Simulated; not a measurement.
# Ti2CN under changes of volume

One of the cells (9.832 Å³/atom); the others are scaled copies at fixed shape and fractional positions:

```xyz
4
Lattice="1.5136 0.8739 4.9555 -1.5136 0.8739 4.9555 0.0000 -1.7478 4.9555" Properties=species:S:1:pos:R:3 pbc="T T T"
Ti    0.0000    0.0000    3.7280
Ti    0.0000    0.0000   11.1385
N     0.0000    0.0000    7.4333
C     0.0000    0.0000    0.0000
```

The cell comes from a database or a generator and needn't be the stable form of this composition.

| Property | Result |
| --- | --- |
| Program | unnamed code |
| Functional | PBEsol |
| Potentials or basis | all-electron LAPW, scalar-relativistic |
| Cutoff | 334 eV (chosen from the basis error) |
| Basis error allowed | 0.001 eV/atom |
| k mesh | 10 × 10 × 10 |
| Occupations | fermi-dirac, width 0.05 eV |
| Spin | no spin polarisation |

```tsv
volume (Å³/atom)	energy over the lowest point (meV/atom)	pressure (GPa)	largest force (eV/Å)
9.242	11.72	11.4	0.235
9.439	?	?	?
9.636	0.00	-1.3	0.145
9.832	5.06	-6.8	0.103
10.029	16.43	-11.6	0.064
10.226	33.49	-16.0	0.026
10.422	55.66	-20.0	0.009
```

Task: What does the run at 9.439 Å³/atom give?

Result: Energy over the lowest point 1.96 meV/atom; pressure 4.7 GPa; largest force 0.189 eV/Å.

Worked out: A Birch-Murnaghan fit of order 3 (a polynomial in V^(-2/3)) to the other rows has its minimum at 9.59 Å³/atom with B0 = V·E''(V) = 285 GPa and B' = 4.0 at fixed shape and positions, which overstates the stiffness. It gives 1.97 meV/atom at 9.439 Å³/atom, against the run's 1.96, and -dE/dV = 4.6 GPa, against 4.7.

Energies are extrapolated to zero smearing.

Time and hardware: 7 timed runs behind this (PBEsol single point; inputs of 4 atoms) needed 28 to 29 s of wall time each (median 28 s), on 2 threads of Arm Neoverse V2. Launch command: `dft run input.yaml --threads 2 --pin off --max-ram 8192MiB --backend cpu --events-out ev --progress --plain --runs-dir out`. The hosts were shared, so the times are rough. The program was a development build.
